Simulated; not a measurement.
# Structure search for TaSb₂

Method: DFT PBE, scalar-relativistic, plane waves, PAW. All cells share a 420 eV cutoff and Γ-centred k meshes spaced at most about 0.3 Å⁻¹ (about 0.25 or finer for metals, 2π included). No spin polarisation.

Formation energies are uncorrected and refer to the elements' standard structures at the same level.

These are static total energies at zero pressure. The comparison covers the computed candidates alone. No dispersion correction is applied, so the spacing and binding between layers, chains or molecules are poorly described (R3m), and this can change margins and order among such cells. Spin–orbit coupling, which can matter for Sb and Ta, is left out.

Invented guesses and database cells were relaxed alike, and ends that match in structure were merged. ΔE counts from the first row. Coordination counts Sb atoms around Ta (those within 1.25 times the shortest such distance or 1.15 times the sum of covalent radii, 1.27 where that leaves under three; a plus sign parts nearer from farther groups). The ends were matched against large subsets of the Crystallography Open Database and the Materials Project, so a missing match doesn't prove that a structure is unreported.

```csv
#,reached from,type and space group,atoms,Å³/atom,coordination,ΔE (meV/atom),gap on mesh (eV),in databases
1,a Materials Project cell,C2/m (No. 12),6,23.0,Ta 8,0,0.00,Materials Project
2,3R molybdenite type (R3m),R3m (No. 160),3,25.9,Ta 6,256,0.00,no match
3,MoSi2 (C11b) type (I4/mmm),I4/mmm (No. 139),3,22.5,Ta 8+2,292,0.00,no match
4,anatase type (I4_1/amd),I4_1/amd (No. 141),6,24.3,Ta 6,392,0.00,no match
5,TbCd2 type (P6/mmm),P6/mmm (No. 191),3,23.1,Ta 12,835,0.00,no match
6,cuprite type (Pn-3m),"anti-cuprite, Pn-3m (No. 224)",6,37.2,Ta 4,1024,0.00,no match
7,"DyAl2 type (Fd-3m) distorted into a subgroup, changed on relaxing","cubic Laves (C15), Fd-3m (No. 227)",6,24.3,Ta 12,1344,0.00,no match
```

The lowest: Space group C2/m (No. 12), monoclinic, a = 10.348 Å, b = 3.692 Å, c = 8.384 Å, β = 120.5°. Ta is surrounded by 8 Sb at 2.87–3.01 Å, 1 Ta at 3.12 Å and 2 Ta at 3.69 Å; Sb on its first site has 1 Sb at 2.82 Å, 3 Ta at 2.87–2.92 Å and 2 Sb at 3.07 Å; Sb on its second site has 5 Ta at 2.94–3.01 Å and 3 Sb at 3.34 Å. Its energy over the elements is −0.14 eV/atom. Whether it is stable depends on the other phases of the system, which aren't compared here. Materials Project cells can be hypothetical, and an observed structure of this formula, if there is one, may be missing.

```
Ta Sb
1.0
     5.17411   -1.84601    0.00000
     5.17411    1.84601    0.00000
    -4.25000    0.00000    7.22711
Ta Sb
2 4
Direct
  0.84947 0.84947 0.81163
  0.15053 0.15053 0.18837
  0.14832 0.14832 0.53477
  0.85168 0.85168 0.46523
  0.40512 0.40512 0.11245
  0.59488 0.59488 0.88755
```

The second: Space group R3m (No. 160), trigonal, a = 3.232 Å, c = 25.760 Å. Ta has 6 Sb at 2.94–2.95 Å and 6 Ta at 3.23 Å; Sb on its first site is surrounded by 3 Ta at 2.94 Å and 6 Sb at 3.23 Å; Sb on its second site has 3 Ta at 2.95 Å and 6 Sb at 3.23 Å. Counting Sb atoms around Ta, the first has Ta 8 and the second has Ta 6. The first holds Sb–Sb pairs (shortest 2.82 Å); in the second the shortest Sb–Sb distance is 3.23 Å, near bonding range too. Cells relaxed within their symmetry can be saddle points.

```
Ta Sb
1.0
     1.61580    0.93288    8.58655
    -1.61580    0.93288    8.58655
     0.00000   -1.86577    8.58655
Ta Sb
1 2
Direct
  0.00001 0.00001 0.00001
  0.75511 0.75511 0.75511
  0.57818 0.57818 0.57818
```

Some candidate types were left out of the draw beforehand, so a known form may be missing.
